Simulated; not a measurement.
**BaSn: eigenvalues along the path**

```
Ba Sn
1.0
     2.65500   -6.24250    0.00000
     2.65500    6.24250    0.00000
     0.00000    0.00000    4.65000
Ba Sn
2 2
Cartesian
  2.6550 -4.5945 3.4875
  2.6550 4.5945 1.1625
  2.6550 -0.9364 3.4875
  2.6550 0.9364 1.1625
```

Atom numbers follow the list: Ba1, Ba2, Sn3, Sn4.

The cell is COD entry 2311052, as deposited and not checked against the literature; nothing was relaxed.

No spin–orbit coupling, which matters for the heavy atoms here.

Theory: DFT, PBE, all-electron LAPW, scalar-relativistic.

Settings: a Γ-centred 7×7×7 k mesh, Fermi–Dirac smearing of 0.05 eV, basis error target 0.5 meV/atom, no spin polarisation.

Path points, in fractions of the reciprocal vectors: Γ (0.000, 0.000, 0.000), Y (-0.500, 0.500, 0.000), C0 (-0.295, 0.705, 0.000), Σ0 (0.295, 0.295, 0.000), Z (0.000, 0.000, 0.500), A0 (0.295, 0.295, 0.500), E0 (-0.295, 0.705, 0.500), T (-0.500, 0.500, 0.500). Levels in eV from the Fermi level; bands 33 to 58, counted from the lowest band of the run. The gap is zero.

```
# k(1/Å) point b33 b34 b35 b36 b37 b38 b39 b40 b41 b42 b43 b44 b45 b46 b47 b48 b49 b50 b51 b52 b53 b54 b55 b56 b57 b58
0.000 Γ -20.96 -20.93 -20.92 -20.91 -20.87 -20.87 -13.87 -13.55 -13.55 -13.55 -13.34 -13.32 -8.66 -5.48 -1.58 -1.43 -1.04 -0.29 0.64 1.13 1.75 1.92 2.66 2.80 2.90 3.26
0.036 - -20.96 -20.93 -20.92 -20.91 -20.87 -20.87 -13.87 -13.56 -13.55 -13.53 -13.34 -13.32 -8.66 -5.48 -1.58 -1.43 -1.04 -0.29 0.65 1.12 1.75 1.91 2.67 2.76 2.95 3.24
0.072 - -20.96 -20.93 -20.92 -20.91 -20.87 -20.87 -13.87 -13.57 -13.55 -13.52 -13.34 -13.32 -8.65 -5.48 -1.56 -1.42 -1.05 -0.28 0.66 1.07 1.75 1.87 2.69 2.71 3.03 3.16
0.108 - -20.96 -20.93 -20.92 -20.91 -20.87 -20.87 -13.86 -13.58 -13.55 -13.51 -13.35 -13.32 -8.63 -5.49 -1.54 -1.41 -1.06 -0.26 0.68 0.99 1.76 1.80 2.62 2.78 3.03 3.11
0.144 - -20.96 -20.93 -20.92 -20.91 -20.87 -20.87 -13.86 -13.59 -13.54 -13.50 -13.36 -13.33 -8.61 -5.50 -1.50 -1.39 -1.07 -0.25 0.71 0.91 1.72 1.77 2.56 2.86 2.89 3.03
0.180 - -20.96 -20.93 -20.92 -20.91 -20.87 -20.87 -13.85 -13.60 -13.54 -13.49 -13.37 -13.33 -8.59 -5.51 -1.46 -1.37 -1.09 -0.24 0.76 0.81 1.63 1.80 2.50 2.77 2.87 2.96
0.216 - -20.96 -20.93 -20.92 -20.91 -20.87 -20.87 -13.84 -13.61 -13.53 -13.48 -13.39 -13.34 -8.56 -5.52 -1.41 -1.35 -1.10 -0.25 0.72 0.80 1.55 1.83 2.44 2.66 2.70 3.07
0.252 - -20.96 -20.93 -20.92 -20.91 -20.87 -20.87 -13.83 -13.62 -13.52 -13.47 -13.40 -13.35 -8.54 -5.54 -1.36 -1.33 -1.12 -0.28 0.63 0.86 1.50 1.88 2.40 2.53 2.58 3.18
0.288 - -20.96 -20.93 -20.92 -20.91 -20.87 -20.87 -13.82 -13.63 -13.52 -13.46 -13.42 -13.35 -8.51 -5.55 -1.31 -1.30 -1.14 -0.32 0.53 0.93 1.48 1.93 2.35 2.36 2.52 3.28
0.324 - -20.96 -20.93 -20.92 -20.91 -20.87 -20.87 -13.81 -13.64 -13.51 -13.46 -13.43 -13.36 -8.48 -5.56 -1.28 -1.24 -1.15 -0.36 0.43 1.00 1.49 1.99 2.20 2.32 2.48 3.36
0.359 - -20.96 -20.93 -20.92 -20.91 -20.87 -20.87 -13.80 -13.64 -13.50 -13.45 -13.45 -13.37 -8.46 -5.57 -1.26 -1.18 -1.17 -0.40 0.32 1.08 1.53 2.05 2.06 2.29 2.48 3.40
0.395 - -20.96 -20.93 -20.92 -20.91 -20.87 -20.87 -13.80 -13.65 -13.49 -13.46 -13.45 -13.38 -8.44 -5.57 -1.25 -1.18 -1.13 -0.43 0.20 1.17 1.58 1.90 2.13 2.27 2.51 3.41
0.431 - -20.96 -20.93 -20.92 -20.91 -20.87 -20.87 -13.79 -13.65 -13.48 -13.47 -13.44 -13.38 -8.42 -5.58 -1.23 -1.19 -1.10 -0.44 0.11 1.26 1.62 1.77 2.19 2.25 2.57 3.37
0.467 - -20.96 -20.93 -20.92 -20.91 -20.87 -20.87 -13.79 -13.65 -13.48 -13.48 -13.44 -13.39 -8.41 -5.58 -1.22 -1.20 -1.08 -0.43 0.04 1.35 1.65 1.65 2.23 2.24 2.64 3.34
0.503 Y -20.96 -20.93 -20.92 -20.91 -20.87 -20.87 -13.78 -13.65 -13.48 -13.48 -13.44 -13.39 -8.41 -5.58 -1.22 -1.20 -1.07 -0.43 0.01 1.40 1.59 1.66 2.24 2.24 2.68 3.32
0.538 - -20.96 -20.93 -20.92 -20.91 -20.87 -20.87 -13.79 -13.65 -13.48 -13.48 -13.44 -13.39 -8.41 -5.58 -1.24 -1.20 -1.07 -0.42 0.02 1.24 1.60 1.82 2.23 2.25 2.68 3.32
0.572 - -20.96 -20.93 -20.92 -20.91 -20.87 -20.87 -13.79 -13.65 -13.49 -13.48 -13.43 -13.39 -8.40 -5.57 -1.28 -1.22 -1.07 -0.40 0.04 1.00 1.62 2.05 2.17 2.27 2.71 3.32
0.607 - -20.96 -20.93 -20.92 -20.91 -20.87 -20.87 -13.80 -13.65 -13.50 -13.48 -13.43 -13.39 -8.39 -5.55 -1.35 -1.25 -1.08 -0.37 0.08 0.75 1.65 2.10 2.25 2.31 2.78 3.32
0.642 - -20.96 -20.93 -20.92 -20.91 -20.87 -20.87 -13.80 -13.65 -13.50 -13.48 -13.42 -13.39 -8.37 -5.52 -1.43 -1.28 -1.10 -0.33 0.13 0.51 1.70 2.00 2.36 2.37 2.93 3.32
0.676 - -20.96 -20.93 -20.92 -20.91 -20.87 -20.87 -13.81 -13.65 -13.51 -13.48 -13.42 -13.38 -8.35 -5.49 -1.53 -1.32 -1.12 -0.28 0.20 0.29 1.76 1.90 2.41 2.42 3.14 3.33
0.711 - -20.96 -20.93 -20.92 -20.91 -20.87 -20.87 -13.82 -13.65 -13.53 -13.48 -13.41 -13.38 -8.32 -5.46 -1.64 -1.36 -1.15 -0.23 0.08 0.29 1.79 1.82 2.43 2.46 3.35 3.37
0.746 - -20.96 -20.93 -20.92 -20.91 -20.87 -20.87 -13.83 -13.64 -13.54 -13.48 -13.41 -13.38 -8.30 -5.41 -1.76 -1.41 -1.17 -0.24 -0.05 0.38 1.69 1.89 2.42 2.49 3.39 3.56
0.780 - -20.96 -20.93 -20.92 -20.91 -20.87 -20.87 -13.84 -13.64 -13.55 -13.48 -13.40 -13.38 -8.27 -5.37 -1.89 -1.46 -1.18 -0.39 -0.01 0.49 1.58 1.97 2.40 2.51 3.45 3.64
0.815 - -20.96 -20.93 -20.92 -20.91 -20.87 -20.87 -13.85 -13.65 -13.56 -13.48 -13.40 -13.37 -8.24 -5.32 -2.02 -1.50 -1.19 -0.56 0.08 0.60 1.49 2.05 2.37 2.50 3.53 3.64
0.849 - -20.96 -20.93 -20.92 -20.91 -20.87 -20.87 -13.86 -13.65 -13.57 -13.48 -13.39 -13.37 -8.21 -5.27 -2.14 -1.54 -1.20 -0.73 0.18 0.73 1.40 2.12 2.34 2.47 3.60 3.64
0.884 - -20.96 -20.93 -20.92 -20.91 -20.87 -20.87 -13.87 -13.65 -13.58 -13.48 -13.38 -13.37 -8.18 -5.22 -2.27 -1.58 -1.19 -0.88 0.29 0.86 1.32 2.20 2.29 2.43 3.55 3.76
0.919 - -20.96 -20.93 -20.92 -20.91 -20.87 -20.87 -13.88 -13.65 -13.59 -13.48 -13.38 -13.36 -8.16 -5.18 -2.39 -1.61 -1.18 -1.02 0.40 1.00 1.25 2.25 2.27 2.38 3.50 3.90
0.953 - -20.96 -20.93 -20.92 -20.91 -20.87 -20.87 -13.88 -13.66 -13.60 -13.48 -13.37 -13.36 -8.14 -5.13 -2.50 -1.64 -1.16 -1.14 0.52 1.15 1.19 2.20 2.31 2.33 3.43 4.04
0.988 C0 -20.96 -20.93 -20.92 -20.91 -20.87 -20.87 -13.88 -13.66 -13.60 -13.49 -13.37 -13.35 -8.12 -5.10 -2.60 -1.66 -1.23 -1.13 0.64 1.15 1.30 2.14 2.25 2.38 3.37 4.18
1.027 - -20.96 -20.93 -20.92 -20.91 -20.87 -20.87 -13.88 -13.67 -13.60 -13.49 -13.37 -13.35 -8.12 -5.09 -2.63 -1.66 -1.29 -1.11 0.70 1.12 1.37 2.13 2.23 2.41 3.33 4.16
1.066 - -20.96 -20.93 -20.92 -20.91 -20.87 -20.87 -13.88 -13.69 -13.58 -13.49 -13.37 -13.35 -8.12 -5.08 -2.65 -1.66 -1.35 -1.09 0.78 1.09 1.46 2.14 2.24 2.44 3.29 4.01
1.105 - -20.96 -20.93 -20.92 -20.91 -20.87 -20.87 -13.87 -13.71 -13.57 -13.49 -13.37 -13.35 -8.11 -5.07 -2.66 -1.66 -1.42 -1.09 0.85 1.05 1.53 2.20 2.26 2.47 3.24 3.82
1.144 - -20.96 -20.93 -20.92 -20.91 -20.87 -20.87 -13.86 -13.74 -13.55 -13.49 -13.37 -13.34 -8.11 -5.07 -2.65 -1.66 -1.48 -1.09 0.91 1.01 1.59 2.30 2.31 2.51 3.19 3.61
1.183 - -20.96 -20.93 -20.92 -20.91 -20.87 -20.87 -13.85 -13.76 -13.54 -13.49 -13.37 -13.34 -8.11 -5.07 -2.64 -1.66 -1.53 -1.09 0.96 0.98 1.64 2.34 2.45 2.56 3.14 3.39
1.222 - -20.96 -20.93 -20.92 -20.91 -20.87 -20.87 -13.83 -13.78 -13.54 -13.49 -13.37 -13.34 -8.11 -5.07 -2.63 -1.66 -1.57 -1.10 0.96 0.99 1.67 2.37 2.52 2.69 3.09 3.20
1.261 - -20.96 -20.93 -20.92 -20.91 -20.87 -20.87 -13.83 -13.79 -13.53 -13.49 -13.37 -13.34 -8.11 -5.07 -2.63 -1.66 -1.58 -1.10 0.95 1.00 1.68 2.38 2.54 2.81 3.00 3.15
1.300 - -20.96 -20.93 -20.92 -20.91 -20.87 -20.87 -13.83 -13.78 -13.54 -13.49 -13.37 -13.34 -8.11 -5.07 -2.63 -1.66 -1.57 -1.10 0.96 0.99 1.67 2.37 2.52 2.69 3.09 3.20
1.339 - -20.96 -20.93 -20.92 -20.91 -20.87 -20.87 -13.85 -13.76 -13.54 -13.49 -13.37 -13.34 -8.11 -5.07 -2.64 -1.66 -1.53 -1.09 0.96 0.98 1.64 2.34 2.45 2.56 3.14 3.39
1.379 - -20.96 -20.93 -20.92 -20.91 -20.87 -20.87 -13.86 -13.74 -13.55 -13.49 -13.37 -13.34 -8.11 -5.07 -2.65 -1.66 -1.48 -1.09 0.91 1.01 1.59 2.30 2.31 2.51 3.19 3.61
1.418 - -20.96 -20.93 -20.92 -20.91 -20.87 -20.87 -13.87 -13.71 -13.57 -13.49 -13.37 -13.35 -8.11 -5.07 -2.66 -1.66 -1.42 -1.09 0.85 1.05 1.53 2.20 2.26 2.47 3.24 3.82
1.457 - -20.96 -20.93 -20.92 -20.91 -20.87 -20.87 -13.88 -13.69 -13.58 -13.49 -13.37 -13.35 -8.12 -5.08 -2.65 -1.66 -1.35 -1.09 0.78 1.09 1.46 2.14 2.24 2.44 3.29 4.01
1.496 - -20.96 -20.93 -20.92 -20.91 -20.87 -20.87 -13.88 -13.67 -13.60 -13.49 -13.37 -13.35 -8.12 -5.09 -2.63 -1.66 -1.29 -1.11 0.70 1.12 1.37 2.13 2.23 2.41 3.33 4.16
1.535 Σ0 -20.96 -20.93 -20.92 -20.91 -20.87 -20.87 -13.88 -13.66 -13.60 -13.49 -13.37 -13.35 -8.12 -5.10 -2.60 -1.66 -1.23 -1.13 0.64 1.15 1.30 2.14 2.25 2.38 3.37 4.18
1.585 - -20.96 -20.93 -20.92 -20.91 -20.87 -20.87 -13.88 -13.67 -13.61 -13.49 -13.36 -13.35 -8.11 -5.06 -2.72 -1.67 -1.33 -1.08 0.81 1.10 1.52 2.06 2.15 2.42 3.28 4.13
1.635 - -20.96 -20.93 -20.92 -20.91 -20.87 -20.87 -13.88 -13.67 -13.62 -13.49 -13.35 -13.34 -8.11 -5.04 -2.81 -1.67 -1.38 -1.01 0.94 1.07 1.75 1.98 2.04 2.42 3.21 4.02
1.684 - -20.96 -20.93 -20.92 -20.91 -20.87 -20.87 -13.87 -13.68 -13.62 -13.50 -13.35 -13.34 -8.13 -5.04 -2.87 -1.65 -1.38 -0.94 1.01 1.08 1.94 1.95 1.96 2.37 3.18 3.95
1.734 - -20.96 -20.93 -20.92 -20.91 -20.87 -20.87 -13.86 -13.68 -13.62 -13.50 -13.34 -13.33 -8.16 -5.06 -2.90 -1.61 -1.34 -0.86 1.00 1.11 1.86 1.95 2.11 2.30 3.17 3.95
1.784 - -20.96 -20.93 -20.92 -20.91 -20.87 -20.87 -13.86 -13.68 -13.61 -13.51 -13.34 -13.33 -8.21 -5.09 -2.88 -1.57 -1.25 -0.79 0.90 1.16 1.78 2.03 2.05 2.39 3.18 4.03
1.834 - -20.96 -20.93 -20.92 -20.91 -20.87 -20.87 -13.85 -13.67 -13.61 -13.52 -13.34 -13.33 -8.26 -5.14 -2.83 -1.51 -1.12 -0.72 0.76 1.24 1.71 1.88 2.14 2.53 3.19 4.16
1.884 - -20.96 -20.93 -20.92 -20.91 -20.87 -20.87 -13.85 -13.66 -13.60 -13.52 -13.33 -13.32 -8.33 -5.20 -2.75 -1.43 -0.96 -0.68 0.62 1.35 1.66 1.70 2.25 2.66 3.17 4.22
1.934 - -20.96 -20.93 -20.92 -20.91 -20.87 -20.87 -13.85 -13.64 -13.59 -13.53 -13.33 -13.32 -8.40 -5.26 -2.64 -1.36 -0.78 -0.68 0.48 1.48 1.53 1.63 2.36 2.77 3.12 4.05
1.984 - -20.96 -20.93 -20.92 -20.91 -20.87 -20.87 -13.85 -13.62 -13.58 -13.54 -13.33 -13.32 -8.47 -5.32 -2.49 -1.28 -0.71 -0.60 0.38 1.39 1.61 1.63 2.44 2.87 3.06 3.78
2.034 - -20.96 -20.93 -20.92 -20.91 -20.87 -20.87 -13.86 -13.59 -13.57 -13.54 -13.33 -13.32 -8.53 -5.37 -2.33 -1.20 -0.79 -0.44 0.33 1.29 1.62 1.82 2.42 2.97 3.06 3.48
2.084 - -20.96 -20.93 -20.92 -20.91 -20.87 -20.87 -13.86 -13.57 -13.56 -13.55 -13.33 -13.32 -8.58 -5.41 -2.14 -1.14 -0.92 -0.34 0.37 1.21 1.65 2.02 2.29 3.07 3.14 3.21
2.134 - -20.96 -20.93 -20.92 -20.91 -20.87 -20.87 -13.87 -13.56 -13.55 -13.55 -13.33 -13.32 -8.63 -5.45 -1.94 -1.09 -1.09 -0.30 0.47 1.17 1.69 2.13 2.24 3.00 3.17 3.26
2.184 - -20.96 -20.93 -20.92 -20.91 -20.87 -20.87 -13.87 -13.55 -13.55 -13.55 -13.34 -13.32 -8.65 -5.47 -1.73 -1.28 -1.05 -0.29 0.59 1.14 1.73 1.98 2.48 2.85 3.10 3.24
2.233 Γ -20.96 -20.93 -20.92 -20.91 -20.87 -20.87 -13.87 -13.55 -13.55 -13.55 -13.34 -13.32 -8.66 -5.48 -1.58 -1.43 -1.04 -0.29 0.64 1.13 1.75 1.92 2.66 2.80 2.90 3.26
2.282 - -20.96 -20.93 -20.92 -20.91 -20.87 -20.87 -13.87 -13.55 -13.55 -13.55 -13.34 -13.32 -8.65 -5.48 -1.57 -1.43 -1.16 -0.19 0.60 1.13 1.72 1.97 2.49 2.83 2.90 3.31
2.330 - -20.96 -20.93 -20.92 -20.91 -20.87 -20.87 -13.86 -13.56 -13.54 -13.54 -13.34 -13.33 -8.62 -5.48 -1.55 -1.44 -1.40 0.02 0.48 1.13 1.66 2.12 2.20 2.90 2.92 3.35
2.378 - -20.96 -20.93 -20.92 -20.91 -20.87 -20.87 -13.85 -13.57 -13.54 -13.54 -13.35 -13.35 -8.57 -5.49 -1.68 -1.50 -1.46 0.24 0.32 1.09 1.58 1.92 2.33 2.94 2.98 3.39
2.426 - -20.97 -20.94 -20.92 -20.91 -20.87 -20.87 -13.84 -13.59 -13.54 -13.54 -13.37 -13.35 -8.50 -5.51 -1.94 -1.48 -1.45 0.13 0.45 0.97 1.50 1.73 2.60 2.97 3.06 3.43
2.475 - -20.97 -20.94 -20.92 -20.91 -20.87 -20.87 -13.83 -13.60 -13.53 -13.53 -13.40 -13.36 -8.41 -5.54 -2.18 -1.50 -1.39 -0.08 0.63 0.76 1.43 1.67 2.88 3.01 3.14 3.50
2.523 - -20.97 -20.94 -20.91 -20.91 -20.87 -20.87 -13.82 -13.62 -13.53 -13.53 -13.42 -13.38 -8.30 -5.60 -2.37 -1.53 -1.32 -0.28 0.50 0.75 1.43 1.69 3.06 3.14 3.23 3.58
2.571 - -20.98 -20.94 -20.91 -20.91 -20.88 -20.87 -13.80 -13.64 -13.53 -13.52 -13.45 -13.39 -8.18 -5.68 -2.51 -1.55 -1.28 -0.47 0.26 0.77 1.55 1.76 3.13 3.32 3.32 3.67
2.619 - -20.98 -20.95 -20.91 -20.91 -20.88 -20.87 -13.78 -13.66 -13.52 -13.52 -13.48 -13.41 -8.04 -5.80 -2.60 -1.56 -1.26 -0.65 0.05 0.71 1.75 1.84 3.21 3.42 3.42 3.80
2.668 - -20.98 -20.95 -20.91 -20.90 -20.88 -20.87 -13.76 -13.68 -13.52 -13.52 -13.51 -13.43 -7.88 -5.95 -2.63 -1.57 -1.30 -0.82 -0.09 0.61 1.94 1.99 3.31 3.45 3.52 3.94
2.716 - -20.99 -20.96 -20.91 -20.90 -20.88 -20.87 -13.75 -13.69 -13.53 -13.51 -13.51 -13.45 -7.72 -6.12 -2.61 -1.56 -1.41 -0.98 -0.15 0.51 2.04 2.24 3.42 3.45 3.63 4.12
2.764 - -20.99 -20.96 -20.91 -20.90 -20.88 -20.87 -13.74 -13.70 -13.54 -13.51 -13.51 -13.47 -7.53 -6.31 -2.54 -1.57 -1.55 -1.11 -0.13 0.40 2.15 2.44 3.50 3.55 3.75 4.31
2.813 - -21.00 -20.97 -20.91 -20.90 -20.88 -20.88 -13.73 -13.71 -13.54 -13.51 -13.51 -13.49 -7.34 -6.51 -2.43 -1.75 -1.52 -1.23 -0.08 0.30 2.26 2.53 3.65 3.68 3.85 4.50
2.861 - -21.00 -20.98 -20.90 -20.90 -20.88 -20.88 -13.72 -13.72 -13.54 -13.51 -13.50 -13.50 -7.14 -6.72 -2.29 -1.94 -1.47 -1.33 0.00 0.19 2.36 2.53 3.81 3.91 3.93 4.41
2.909 Z -20.99 -20.99 -20.90 -20.90 -20.88 -20.88 -13.72 -13.72 -13.52 -13.52 -13.50 -13.50 -6.93 -6.93 -2.13 -2.13 -1.41 -1.41 0.10 0.10 2.46 2.46 3.91 3.91 4.22 4.22
2.959 - -20.99 -20.99 -20.90 -20.90 -20.88 -20.88 -13.72 -13.72 -13.52 -13.52 -13.50 -13.50 -6.94 -6.94 -2.12 -2.12 -1.40 -1.40 0.10 0.10 2.45 2.45 3.91 3.91 4.21 4.21
3.009 - -20.99 -20.99 -20.90 -20.90 -20.88 -20.88 -13.72 -13.72 -13.53 -13.53 -13.50 -13.50 -6.94 -6.94 -2.11 -2.11 -1.37 -1.37 0.11 0.11 2.43 2.43 3.89 3.89 4.18 4.18
3.059 - -20.99 -20.99 -20.90 -20.90 -20.88 -20.88 -13.72 -13.72 -13.53 -13.53 -13.50 -13.50 -6.95 -6.95 -2.09 -2.09 -1.33 -1.33 0.13 0.13 2.40 2.40 3.86 3.86 4.18 4.18
3.109 - -20.99 -20.99 -20.90 -20.90 -20.88 -20.88 -13.73 -13.73 -13.54 -13.54 -13.50 -13.50 -6.97 -6.97 -2.06 -2.06 -1.28 -1.28 0.16 0.16 2.35 2.35 3.83 3.83 4.21 4.21
3.159 - -20.99 -20.99 -20.90 -20.90 -20.88 -20.88 -13.73 -13.73 -13.54 -13.54 -13.49 -13.49 -6.98 -6.98 -2.02 -2.02 -1.23 -1.23 0.19 0.19 2.30 2.30 3.81 3.81 4.26 4.26
3.208 - -20.99 -20.99 -20.90 -20.90 -20.88 -20.88 -13.74 -13.74 -13.55 -13.55 -13.48 -13.48 -7.00 -7.00 -1.98 -1.98 -1.17 -1.17 0.24 0.24 2.25 2.25 3.79 3.79 4.30 4.30
3.258 - -20.99 -20.99 -20.90 -20.90 -20.88 -20.88 -13.75 -13.75 -13.56 -13.56 -13.47 -13.47 -7.01 -7.01 -1.95 -1.95 -1.12 -1.12 0.29 0.29 2.22 2.22 3.76 3.76 4.30 4.30
3.308 - -20.99 -20.99 -20.90 -20.90 -20.88 -20.88 -13.75 -13.75 -13.57 -13.57 -13.46 -13.46 -7.02 -7.02 -1.93 -1.93 -1.07 -1.07 0.34 0.34 2.23 2.23 3.66 3.66 4.26 4.26
3.358 - -20.99 -20.99 -20.90 -20.90 -20.87 -20.87 -13.76 -13.76 -13.58 -13.58 -13.45 -13.45 -7.03 -7.03 -1.92 -1.92 -1.01 -1.01 0.38 0.38 2.28 2.28 3.50 3.50 4.24 4.24
3.408 - -20.99 -20.99 -20.90 -20.90 -20.87 -20.87 -13.77 -13.77 -13.59 -13.59 -13.44 -13.44 -7.03 -7.03 -1.94 -1.94 -0.96 -0.96 0.41 0.41 2.37 2.37 3.29 3.29 4.23 4.23
3.458 - -20.99 -20.99 -20.90 -20.90 -20.87 -20.87 -13.78 -13.78 -13.60 -13.60 -13.43 -13.43 -7.03 -7.03 -1.98 -1.98 -0.91 -0.91 0.44 0.44 2.48 2.48 3.09 3.09 4.20 4.20
3.508 - -20.99 -20.99 -20.90 -20.90 -20.87 -20.87 -13.78 -13.78 -13.60 -13.60 -13.41 -13.41 -7.02 -7.02 -2.05 -2.05 -0.86 -0.86 0.47 0.47 2.50 2.50 3.03 3.03 4.17 4.17
3.558 - -20.99 -20.99 -20.90 -20.90 -20.87 -20.87 -13.79 -13.79 -13.60 -13.60 -13.40 -13.40 -7.00 -7.00 -2.12 -2.12 -0.82 -0.82 0.50 0.50 2.33 2.33 3.18 3.18 4.14 4.14
3.608 A0 -20.99 -20.99 -20.90 -20.90 -20.87 -20.87 -13.80 -13.80 -13.60 -13.60 -13.39 -13.39 -6.98 -6.98 -2.21 -2.21 -0.80 -0.80 0.53 0.53 2.11 2.11 3.44 3.44 4.13 4.13
3.647 - -20.99 -20.99 -20.90 -20.90 -20.87 -20.87 -13.80 -13.80 -13.60 -13.60 -13.40 -13.40 -6.99 -6.99 -2.18 -2.18 -0.81 -0.81 0.51 0.51 2.20 2.20 3.36 3.36 4.12 4.12
3.686 - -20.99 -20.99 -20.90 -20.90 -20.87 -20.87 -13.80 -13.80 -13.60 -13.60 -13.40 -13.40 -7.00 -7.00 -2.14 -2.14 -0.82 -0.82 0.47 0.47 2.34 2.34 3.28 3.28 4.10 4.10
3.725 - -20.99 -20.99 -20.90 -20.90 -20.87 -20.87 -13.79 -13.79 -13.60 -13.60 -13.41 -13.41 -7.00 -7.00 -2.10 -2.10 -0.84 -0.84 0.43 0.43 2.50 2.50 3.22 3.22 4.08 4.08
3.764 - -20.99 -20.99 -20.90 -20.90 -20.87 -20.87 -13.79 -13.79 -13.60 -13.60 -13.41 -13.41 -7.01 -7.01 -2.06 -2.06 -0.87 -0.87 0.39 0.39 2.67 2.67 3.17 3.17 4.04 4.04
3.803 - -20.99 -20.99 -20.90 -20.90 -20.87 -20.87 -13.79 -13.79 -13.60 -13.60 -13.42 -13.42 -7.02 -7.02 -2.03 -2.03 -0.89 -0.89 0.35 0.35 2.83 2.83 3.13 3.13 4.00 4.00
3.842 - -20.99 -20.99 -20.90 -20.90 -20.87 -20.87 -13.79 -13.79 -13.60 -13.60 -13.42 -13.42 -7.02 -7.02 -2.00 -2.00 -0.90 -0.90 0.33 0.33 2.96 2.96 3.12 3.12 3.96 3.96
3.881 - -20.99 -20.99 -20.90 -20.90 -20.87 -20.87 -13.79 -13.79 -13.60 -13.60 -13.42 -13.42 -7.02 -7.02 -2.00 -2.00 -0.91 -0.91 0.33 0.33 3.01 3.01 3.11 3.11 3.94 3.94
3.920 - -20.99 -20.99 -20.90 -20.90 -20.87 -20.87 -13.79 -13.79 -13.60 -13.60 -13.42 -13.42 -7.02 -7.02 -2.00 -2.00 -0.90 -0.90 0.33 0.33 2.96 2.96 3.12 3.12 3.96 3.96
3.959 - -20.99 -20.99 -20.90 -20.90 -20.87 -20.87 -13.79 -13.79 -13.60 -13.60 -13.42 -13.42 -7.02 -7.02 -2.03 -2.03 -0.89 -0.89 0.35 0.35 2.83 2.83 3.13 3.13 4.00 4.00
3.998 - -20.99 -20.99 -20.90 -20.90 -20.87 -20.87 -13.79 -13.79 -13.60 -13.60 -13.41 -13.41 -7.01 -7.01 -2.06 -2.06 -0.87 -0.87 0.39 0.39 2.67 2.67 3.17 3.17 4.04 4.04
4.037 - -20.99 -20.99 -20.90 -20.90 -20.87 -20.87 -13.79 -13.79 -13.60 -13.60 -13.41 -13.41 -7.00 -7.00 -2.10 -2.10 -0.84 -0.84 0.43 0.43 2.50 2.50 3.22 3.22 4.08 4.08
4.076 - -20.99 -20.99 -20.90 -20.90 -20.87 -20.87 -13.80 -13.80 -13.60 -13.60 -13.40 -13.40 -7.00 -7.00 -2.14 -2.14 -0.82 -0.82 0.47 0.47 2.34 2.34 3.28 3.28 4.10 4.10
4.116 - -20.99 -20.99 -20.90 -20.90 -20.87 -20.87 -13.80 -13.80 -13.60 -13.60 -13.40 -13.40 -6.99 -6.99 -2.18 -2.18 -0.81 -0.81 0.51 0.51 2.20 2.20 3.36 3.36 4.12 4.12
4.155 E0 -20.99 -20.99 -20.90 -20.90 -20.87 -20.87 -13.80 -13.80 -13.60 -13.60 -13.39 -13.39 -6.98 -6.98 -2.21 -2.21 -0.80 -0.80 0.53 0.53 2.11 2.11 3.44 3.44 4.13 4.13
4.189 - -20.99 -20.99 -20.90 -20.90 -20.87 -20.87 -13.81 -13.81 -13.59 -13.59 -13.39 -13.39 -6.96 -6.96 -2.27 -2.27 -0.79 -0.79 0.57 0.57 1.94 1.94 3.63 3.63 4.15 4.15
4.224 - -20.99 -20.99 -20.90 -20.90 -20.87 -20.87 -13.82 -13.82 -13.59 -13.59 -13.38 -13.38 -6.94 -6.94 -2.33 -2.33 -0.79 -0.79 0.61 0.61 1.78 1.78 3.80 3.80 4.21 4.21
4.258 - -20.99 -20.99 -20.90 -20.90 -20.88 -20.88 -13.83 -13.83 -13.58 -13.58 -13.38 -13.38 -6.92 -6.92 -2.39 -2.39 -0.79 -0.79 0.66 0.66 1.63 1.63 3.91 3.91 4.31 4.31
4.293 - -20.99 -20.99 -20.90 -20.90 -20.88 -20.88 -13.84 -13.84 -13.57 -13.57 -13.37 -13.37 -6.90 -6.90 -2.45 -2.45 -0.81 -0.81 0.73 0.73 1.48 1.48 3.94 3.94 4.20 4.20
4.328 - -20.99 -20.99 -20.90 -20.90 -20.88 -20.88 -13.85 -13.85 -13.56 -13.56 -13.37 -13.37 -6.88 -6.88 -2.50 -2.50 -0.83 -0.83 0.80 0.80 1.34 1.34 3.88 3.88 4.13 4.13
4.362 - -20.99 -20.99 -20.90 -20.90 -20.88 -20.88 -13.85 -13.85 -13.56 -13.56 -13.36 -13.36 -6.86 -6.86 -2.54 -2.54 -0.86 -0.86 0.89 0.89 1.21 1.21 3.72 3.72 4.12 4.12
4.397 - -20.99 -20.99 -20.90 -20.90 -20.88 -20.88 -13.86 -13.86 -13.55 -13.55 -13.36 -13.36 -6.85 -6.85 -2.58 -2.58 -0.90 -0.90 0.98 0.98 1.11 1.11 3.52 3.52 4.13 4.13
4.431 - -20.99 -20.99 -20.90 -20.90 -20.88 -20.88 -13.87 -13.87 -13.54 -13.54 -13.36 -13.36 -6.83 -6.83 -2.61 -2.61 -0.94 -0.94 0.98 0.98 1.13 1.13 3.30 3.30 4.15 4.15
4.466 - -20.99 -20.99 -20.90 -20.90 -20.88 -20.88 -13.87 -13.87 -13.53 -13.53 -13.36 -13.36 -6.81 -6.81 -2.63 -2.63 -0.97 -0.97 0.90 0.90 1.25 1.25 3.09 3.09 4.16 4.16
4.501 - -20.99 -20.99 -20.90 -20.90 -20.88 -20.88 -13.88 -13.88 -13.52 -13.52 -13.35 -13.35 -6.80 -6.80 -2.65 -2.65 -1.01 -1.01 0.83 0.83 1.39 1.39 2.87 2.87 4.17 4.17
4.535 - -20.99 -20.99 -20.90 -20.90 -20.88 -20.88 -13.88 -13.88 -13.52 -13.52 -13.35 -13.35 -6.79 -6.79 -2.67 -2.67 -1.04 -1.04 0.77 0.77 1.54 1.54 2.66 2.66 4.18 4.18
4.570 - -20.99 -20.99 -20.90 -20.90 -20.88 -20.88 -13.89 -13.89 -13.51 -13.51 -13.35 -13.35 -6.78 -6.78 -2.68 -2.68 -1.06 -1.06 0.73 0.73 1.70 1.70 2.45 2.45 4.18 4.18
4.605 - -20.99 -20.99 -20.90 -20.90 -20.88 -20.88 -13.89 -13.89 -13.51 -13.51 -13.35 -13.35 -6.78 -6.78 -2.68 -2.68 -1.08 -1.08 0.71 0.71 1.88 1.88 2.26 2.26 4.18 4.18
4.639 T -20.99 -20.99 -20.90 -20.90 -20.88 -20.88 -13.89 -13.89 -13.51 -13.51 -13.35 -13.35 -6.78 -6.78 -2.68 -2.68 -1.08 -1.08 0.70 0.70 2.03 2.03 2.09 2.09 4.18 4.18
```

Run time: the run behind this (4 atoms in its input) needed 3.6 min (wall time) on one thread of Arm Neoverse V1, with a peak memory of 0.88 GiB. Command: `dft run input.yaml --threads 1 --pin off --max-ram 4096MiB --backend cpu --events-out ev --progress --plain --runs-dir out`. The host was shared with other jobs. The program was a development build.
